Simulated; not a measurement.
# InAs (P6_3mc): a series of runs

One crystal, InAs, is run at these levels: PBEsol; tasks: single point.

All numbers are computed with an electronic-structure code; they aren't measurements. Logs are shortened: lines on timing, memory, paths and dates and some standing lists are left out, and cuts for length are marked.

**1. Starting point**

The structure is hexagonal, space group P6_3mc (No. 186). Conventional cell: a = 4.311 Å, b = 4.311 Å, c = 7.089 Å, α = 90.00°, β = 90.00°, γ = 120.00°. Around In (site symmetry 3m) lie 4 As at 2.64 to 2.65 Å. As (site symmetry 3m) is surrounded by 4 In at 2.64 to 2.65 Å.

Measurements of this composition are mostly on another form, of space group No. 216.

**2. Single point, PBEsol, 26.82 Å³/atom (volume scaled by 0.94)**

The input, input.yaml:

```yaml
crystal:
  lattice:
    - [4.2233872557, 0.0, 0.0]
    - [-2.1116936279, 3.6575606535, 0.0]
    - [0.0, 0.0, 6.9440758818]
  atoms:
    - { symbol: In, position: [0.3333333333, 0.6666666667, 0.00058814] }
    - { symbol: In, position: [0.6666666667, 0.3333333333, 0.50058814] }
    - { symbol: As, position: [0.3333333333, 0.6666666667, 0.37491186] }
    - { symbol: As, position: [0.6666666667, 0.3333333333, 0.87491186] }
kpoints:
  mp_grid: { grid: [7, 7, 4] }
scf:
  occupations: { method: fermi_dirac, width: 0.05 }
hamiltonian:
  xc: pbesol
  pseudopotentials: { kind: all_electron, lapw: { basis_error: 0.001 } }
output:
  forces: true
  stress: true
  eigenvalues: true
```

Potentials or basis: all-electron LAPW, scalar-relativistic.

Run with:

```
> dft run input.yaml --threads 2 --pin off --max-ram 8192MiB --backend cpu --events-out ev --progress --plain --runs-dir out
```

The program printed:

```text
Warning: RAYON_NUM_THREADS=2 ignored (pool sized by the plan → 2); use --threads N
LAPW: plane waves up to 8.719 Å⁻¹, error target 1.0e-3 eV per atom; small_component_spin mean_spin; As in spheres of 1.255 Å, 23 of its electrons in bands, Dirac shells []; In in spheres of 1.335 Å, 21 of its electrons in bands, Dirac shells [] (how accurate: hamiltonian.pseudopotentials.lapw.basis_error, Limitations)
Engine: dft, x86_64-unknown-linux-gnu
Pseudopotentials: kind: all_electron
Pseudopotential: In, LAPW, valence charge 21, lapw/all_electron/scalar/gaussian/In, Koelling and Harmon's equation, gaussian nucleus
Pseudopotential: As, LAPW, valence charge 23, lapw/all_electron/scalar/gaussian/As, Koelling and Harmon's equation, gaussian nucleus
Functional definition: PBEsol
  exchange = pbesol_x
  correlation = pbesol_c
Crystal: 4 atoms, lattice volume = 107.267 Å³
Basis set: ecut = 289.66744566002535 eV, 1189 PW (Γ), exchange–correlation at level 2
Bands: 53, of which v1, the nominal top of the filled ones, is band 44 counted from 1 (43 counted from 0)
Symmetry: 12 space group operations
Space group: P63mc (ITA 186), of the structure as read, at distance tolerance 4.8e-5 Å
k-points: 24 of 196 (time reversal used)
Non-local potential: In, projectors of the file, none
Non-local potential: As, projectors of the file, none
Initial density: superposition of atomic densities (chi_scale 0.1, normalization cell, long waves kept (reshape's long-wave potential 0.00 eV rms))
Initial wavefunctions: plane waves of lowest kinetic energy (no species holds an atomic orbital)
Functional: x = pbesol(κ = 0.804, μ = 0.12345679012345678), c = pbesol(β = 0.046)
iter 1 solved again at ethr=1.86e-3 eV; its pass at ethr=1.00e-1 eV (dr2=1.64e0 eV) is discarded
SCF iter   1: F=—  HF=-442910.061409 eV  |F-HF|=—  |Δ(HF+E_count)|=         —  Δρ=2.92e-2  dr2=1.64e0  ethr=1.86e-3  ⟨swp⟩=2.0  Hψ=8045  notcnv=0
preconditioner: auto → Resta (q_TF=auto, 2.640 Å⁻¹)  ε∞=3.1  [insulator: Δε(μ)=0.263 eV  Ē_g=14.803 eV  σ=0.050 eV  W_gap=0.85  n_scr=34 (ndim 8)  ℏωp=21.5 eV  f_vac=0.121  D(μ)=0.04/eV (n_scr^D=0)  ε∞_Penn≈3.1]
SCF iter   2: F=—  HF=-442909.568843 eV  |F-HF|=—  |Δ(HF+E_count)|=   4.93e-1  Δρ=1.44e-2  dr2=3.60e-1  ethr=1.86e-3  ⟨swp⟩=2.0  Hψ=3752  notcnv=0
SCF iter   3: F=—  HF=-442909.492742 eV  |F-HF|=—  |Δ(HF+E_count)|=   7.61e-2  Δρ=5.62e-3  dr2=5.90e-2  ethr=4.09e-4  ⟨swp⟩=2.0  Hψ=3752  notcnv=0
iter 4 solved again at ethr=5.51e-6 eV; its pass at ethr=6.71e-5 eV (dr2=4.85e-3 eV) is discarded
SCF iter   4: F=—  HF=-442909.482817 eV  |F-HF|=—  |Δ(HF+E_count)|=         —  Δρ=1.55e-3  dr2=4.84e-3  ethr=5.51e-6  ⟨swp⟩=2.0  Hψ=6303  notcnv=0
the basis was enlarged: its passes take 236.6 KiB over the memory plan, 2 of 2 planned eigensolver slots
SCF iter   5: F=—  HF=-442909.482313 eV  |F-HF|=—  |Δ(HF+E_count)|=   5.04e-4  Δρ=4.55e-4  dr2=3.91e-4  ethr=5.50e-6  ⟨swp⟩=2.2  Hψ=3547  notcnv=0
SCF iter   6: F=—  HF=-442909.482597 eV  |F-HF|=—  |Δ(HF+E_count)|=   2.84e-4  Δρ=2.36e-4  dr2=8.77e-5  ethr=4.44e-7  ⟨swp⟩=3.0  Hψ=3657  notcnv=0
SCF iter   7: F=—  HF=-442909.482682 eV  |F-HF|=—  |Δ(HF+E_count)|=   8.44e-5  Δρ=6.53e-5  dr2=6.95e-6  ethr=9.97e-8  ⟨swp⟩=3.0  Hψ=3692  notcnv=0
SCF iter   8: F=—  HF=-442909.482698 eV  |F-HF|=—  |Δ(HF+E_count)|=   1.62e-5  Δρ=1.45e-5  dr2=3.37e-7  ethr=7.90e-9  ⟨swp⟩=3.0  Hψ=3730  notcnv=0
SCF iter   9: F=-442909.482698 eV  HF=-442909.482698 eV  |F-HF|=8.91e-9  |Δ(HF+E_count)|=   5.88e-7  Δρ=3.65e-6  dr2=2.14e-8  ethr=3.83e-10  ⟨swp⟩=3.0  Hψ=3730  notcnv=0
SCF 1 converged in 9 iterations: F = -442909.482698 eV  dr2 = 2.14e-8
SCF converged after 9 iterations
Free energy (F): -442909.482698 eV
Harris-Foulkes:  -442909.482698 eV  (|F-HF|=8.91e-9)
Internal energy: -442909.481513 eV  (E = F + TS)
E sigma→0 (E₀):  -442909.482106 eV
Entropy (-TS):   -0.001185 eV (-0.296 meV/atom)
Fermi energy:    10.074661 eV
--- Per-component energies (eV) ---
  E_band       = -3800.913739
  E_kinetic    = 461494.671434
  E_xc         = -13037.544303
  E_electrostatic = -891366.608644  (all electrons and nuclei)
  E_smearing   = -0.001185  (= −TS)
  E_closure    = 0.000000  (closes the sum)
  E_atoms      = -442892.640269  (free atoms, spherical and without spin; not in F)
  Σ components = -442909.482698   (vs F -442909.482698, Δ=0.00e0)
  Basis errors (estimates in eV, not in F): energy 4.4e-4 per atom: plane waves 4.0e-4 (2.4e-4 summed), levels above the bands 1.7e-66, relativity 1.5e-8, radial functions 3.6e-5, core shells 5.4e-7; eigenvalues (radial functions only) 9.0e-7; not estimated: angular momenta, meshes, grids; target (lapw.basis_error) 1.0e-3; muffin-tin radii As 1.255 Å, In 1.335 Å
--- Forces (eV/Å), atoms counted from 1 ---
  atom   1  In     0.00000000    -0.00000000     0.01856530
  atom   2  In    -0.00000000     0.00000000     0.01856530
  atom   3  As     0.00000000    -0.00000000    -0.01855785
  atom   4  As     0.00000000     0.00000000    -0.01855785
  max |Σ_I F_I| component: 1.49e-5 eV/Å
--- Stress (GPa, compression-positive) ---
        3.165198       0.000000       0.000000
        0.000000       3.165198       0.000000
        0.000000       0.000000       3.076546
  P = ⅓ Tr σ = 3.1356 GPa (31.356 kbar)
--- Band table (eV; the first three rows and the last of 24) ---
  k-point 0: bands = ["-174.2290", "-174.2290", "-117.7922", "-117.7922", "-117.7886", "-117.7886", "-117.7886", "-117.7886", "-105.0795", "-105.0795", "-63.6077", "-63.6076", "-63.6070", "-63.6070", "-63.6070", "-63.6070", "-25.0494", "-25.0493", "-25.0470", "-25.0470", "-25.0470", "-25.0470", "-25.0386", "-25.0386", "-25.0382", "-25.0382", "-4.5616", "-4.4162", "-4.4111", "-4.4111", "-4.3884", "-4.3884", "-4.2882", "-4.2882", "-4.2625", "-4.2625", "-2.1076", "-0.5288", "4.0213", "8.9378", "8.9378", "9.8742", "9.9967", "10.0471", "10.0471", "10.7475", "13.7619", "13.7619", "14.0694", "15.3879", "15.3879", "17.1784", "17.6950"]
  k-point 1: bands = ["-174.2290", "-174.2290", "-117.7922", "-117.7922", "-117.7886", "-117.7886", "-117.7886", "-117.7886", "-105.0795", "-105.0795", "-63.6077", "-63.6076", "-63.6070", "-63.6070", "-63.6070", "-63.6070", "-25.0494", "-25.0493", "-25.0470", "-25.0470", "-25.0470", "-25.0470", "-25.0386", "-25.0386", "-25.0383", "-25.0383", "-4.5419", "-4.4395", "-4.4085", "-4.4085", "-4.3924", "-4.3924", "-4.2838", "-4.2838", "-4.2656", "-4.2656", "-1.9373", "-0.8595", "4.6639", "8.0387", "9.0724", "9.0724", "9.8475", "9.8475", "10.9106", "11.3512", "13.9444", "13.9444", "13.9557", "15.0443", "15.0443", "16.7565", "17.4323"]
  k-point 2: bands = ["-174.2290", "-174.2290", "-117.7922", "-117.7922", "-117.7886", "-117.7886", "-117.7886", "-117.7886", "-105.0795", "-105.0795", "-63.6077", "-63.6077", "-63.6070", "-63.6070", "-63.6070", "-63.6070", "-25.0494", "-25.0494", "-25.0470", "-25.0470", "-25.0470", "-25.0470", "-25.0384", "-25.0384", "-25.0384", "-25.0384", "-4.4924", "-4.4924", "-4.4011", "-4.4011", "-4.4011", "-4.4011", "-4.2741", "-4.2741", "-4.2741", "-4.2741", "-1.4681", "-1.4681", "6.1748", "6.1748", "9.4291", "9.4291", "9.4291", "9.4291", "11.3305", "11.3305", "14.4265", "14.4265", "14.4265", "14.4265", "15.0883", "15.0883", "18.1318"]
  k-point 23: bands = ["-174.2290", "-174.2290", "-117.7922", "-117.7922", "-117.7886", "-117.7886", "-117.7886", "-117.7886", "-105.0795", "-105.0795", "-63.6077", "-63.6077", "-63.6071", "-63.6071", "-63.6071", "-63.6071", "-25.0491", "-25.0491", "-25.0471", "-25.0471", "-25.0469", "-25.0469", "-25.0383", "-25.0383", "-25.0382", "-25.0382", "-4.5880", "-4.5880", "-4.3612", "-4.3612", "-4.3559", "-4.3559", "-4.2853", "-4.2853", "-4.2734", "-4.2734", "-0.1248", "-0.1248", "4.1483", "4.1483", "6.7899", "6.7899", "8.4140", "8.4140", "12.1942", "12.1942", "14.5751", "14.5751", "15.3757", "15.3757", "16.5990", "16.5990", "18.7708"]
```

Wall time 29 s (2 threads of AMD EPYC 7R13 (Zen 3), shared host); peak memory 0.51 GiB.

What came out:

- Free energy: -442909.4827 eV
- Pressure: 3.1 GPa
- Largest force: 0.019 eV/Å
- Band gap on the k mesh: none (metal or under the smearing width)

**3. Single point, PBEsol, 27.39 Å³/atom (volume scaled by 0.96)**

input.yaml, as its differences from that of step 2:

```diff
@@ -2,5 +2,5 @@
   lattice:
-    - [4.2233872557, 0.0, 0.0]
-    - [-2.1116936279, 3.6575606535, 0.0]
-    - [0.0, 0.0, 6.9440758818]
+    - [4.2531303995, 0.0, 0.0]
+    - [-2.1265651998, 3.6833189715, 0.0]
+    - [0.0, 0.0, 6.9929794359]
   atoms:
```

Potentials or basis: all-electron LAPW, scalar-relativistic.

Run with:

```
> dft run input.yaml --threads 2 --pin off --max-ram 8192MiB --backend cpu --events-out ev --progress --plain --runs-dir out
```

Wall time 29 s (2 threads of AMD EPYC 7R13 (Zen 3), shared host); peak memory 0.52 GiB.

It converged, with:

| Item | Value |
| --- | --- |
| Free energy | -442909.5172 eV |
| Pressure | 1.7 GPa |
| Largest force | 0.013 eV/Å |
| Band gap on the k mesh | none (metal or under the smearing width) |

**4. Single point, PBEsol, 27.96 Å³/atom (volume scaled by 0.98)**

input.yaml, as its differences from that of step 3:

```diff
@@ -2,5 +2,5 @@
   lattice:
-    - [4.2531303995, 0.0, 0.0]
-    - [-2.1265651998, 3.6833189715, 0.0]
-    - [0.0, 0.0, 6.9929794359]
+    - [4.2824632602, 0.0, 0.0]
+    - [-2.1412316301, 3.7087219741, 0.0]
+    - [0.0, 0.0, 7.0412084043]
   atoms:
```

Run with:

```
> dft run input.yaml --threads 2 --pin off --max-ram 8192MiB --backend cpu --events-out ev --progress --plain --runs-dir out
```

Wall time 31 s (2 threads of AMD EPYC 7R13 (Zen 3), shared host); peak memory 0.52 GiB.

Results (log left out):

```yaml
Free_energy: -442909.5328 eV
Pressure: 0.5 GPa
Largest_force: 0.008 eV/Å
Band_gap_on_the_k_mesh: none (metal or under the smearing width)
```

**5. Single point, PBEsol, 28.53 Å³/atom**

input.yaml, as its differences from that of step 4:

```diff
@@ -2,5 +2,5 @@
   lattice:
-    - [4.2824632602, 0.0, 0.0]
-    - [-2.1412316301, 3.7087219741, 0.0]
-    - [0.0, 0.0, 7.0412084043]
+    - [4.3113997005, 0.0, 0.0]
+    - [-2.1556998503, 3.7337816665, 0.0]
+    - [0.0, 0.0, 7.08878558]
   atoms:
```

Run with:

```
> dft run input.yaml --threads 2 --pin off --max-ram 8192MiB --backend cpu --events-out ev --progress --plain --runs-dir out
```

It took 30 s on 2 threads of AMD EPYC 7R13 (Zen 3), shared host; peak memory 0.52 GiB.

Results (log left out):

```
Free energy            : -442909.5316 eV
Pressure               : -0.6 GPa
Band gap on the k mesh : none (metal or under the smearing width)
```

**6. Single point, PBEsol, 29.10 Å³/atom (volume scaled by 1.02)**

input.yaml, as its differences from that of step 5:

```diff
@@ -2,5 +2,5 @@
   lattice:
-    - [4.3113997005, 0.0, 0.0]
-    - [-2.1556998503, 3.7337816665, 0.0]
-    - [0.0, 0.0, 7.08878558]
+    - [4.3399528485, 0.0, 0.0]
+    - [-2.1699764243, 3.758509418, 0.0]
+    - [0.0, 0.0, 7.135732548]
   atoms:
```

Potentials or basis: all-electron LAPW, scalar-relativistic.

Run with:

```
> dft run input.yaml --threads 2 --pin off --max-ram 8192MiB --backend cpu --events-out ev --progress --plain --runs-dir out
```

Run time: 27 s. Hardware: 2 threads of AMD EPYC 7R13 (Zen 3), shared host; peak memory 0.52 GiB.

The run converged. Its results:

```yaml
Free_energy: -442909.5155 eV
Pressure: -1.6 GPa
Band_gap_on_the_k_mesh: none (metal or under the smearing width)
```

**7. Single point, PBEsol, 29.67 Å³/atom (volume scaled by 1.04)**

input.yaml, as its differences from that of step 6:

```diff
@@ -2,5 +2,5 @@
   lattice:
-    - [4.3399528485, 0.0, 0.0]
-    - [-2.1699764243, 3.758509418, 0.0]
-    - [0.0, 0.0, 7.135732548]
+    - [4.3681351502, 0.0, 0.0]
+    - [-2.1840675751, 3.7829160072, 0.0]
+    - [0.0, 0.0, 7.182069772]
   atoms:
```

Run with:

```
> dft run input.yaml --threads 2 --pin off --max-ram 8192MiB --backend cpu --events-out ev --progress --plain --runs-dir out
```

It took 29 s on 2 threads of AMD EPYC 7R13 (Zen 3), shared host; peak memory 0.5 GiB.

Results (log left out):

- Free energy: -442909.4860 eV
- Pressure: -2.5 GPa
- Largest force: 0.006 eV/Å
- Band gap on the k mesh: none (metal or under the smearing width)

**8. Single point, PBEsol, 30.24 Å³/atom (volume scaled by 1.06)**

input.yaml, as its differences from that of step 7:

```diff
@@ -2,5 +2,5 @@
   lattice:
-    - [4.3681351502, 0.0, 0.0]
-    - [-2.1840675751, 3.7829160072, 0.0]
-    - [0.0, 0.0, 7.182069772]
+    - [4.3959584172, 0.0, 0.0]
+    - [-2.1979792087, 3.8070116633, 0.0]
+    - [0.0, 0.0, 7.2278166728]
   atoms:
```

Run with:

```
> dft run input.yaml --threads 2 --pin off --max-ram 8192MiB --backend cpu --events-out ev --progress --plain --runs-dir out
```

It took 29 s on 2 threads of AMD EPYC 7R13 (Zen 3), shared host; peak memory 0.51 GiB.

It converged, with:

```
Free energy            : -442909.4446 eV
Pressure               : -3.3 GPa
Largest force          : 0.010 eV/Å
Band gap on the k mesh : none (metal or under the smearing width)
```

**9. The reference run**

An earlier run on the cell as given: functional PBEsol; potentials or basis all-electron LAPW, scalar-relativistic; cutoff 275 eV (chosen from the basis error); basis error allowed 0.001 eV/atom; k mesh 7 × 7 × 4; occupations fermi-dirac, width 0.05 eV; no spin polarisation.

* Pressure: -0.6 GPa
* Band gap on the k mesh: none (metal or under the smearing width)
* Loewdin charges: In +0.22; As -0.18 e
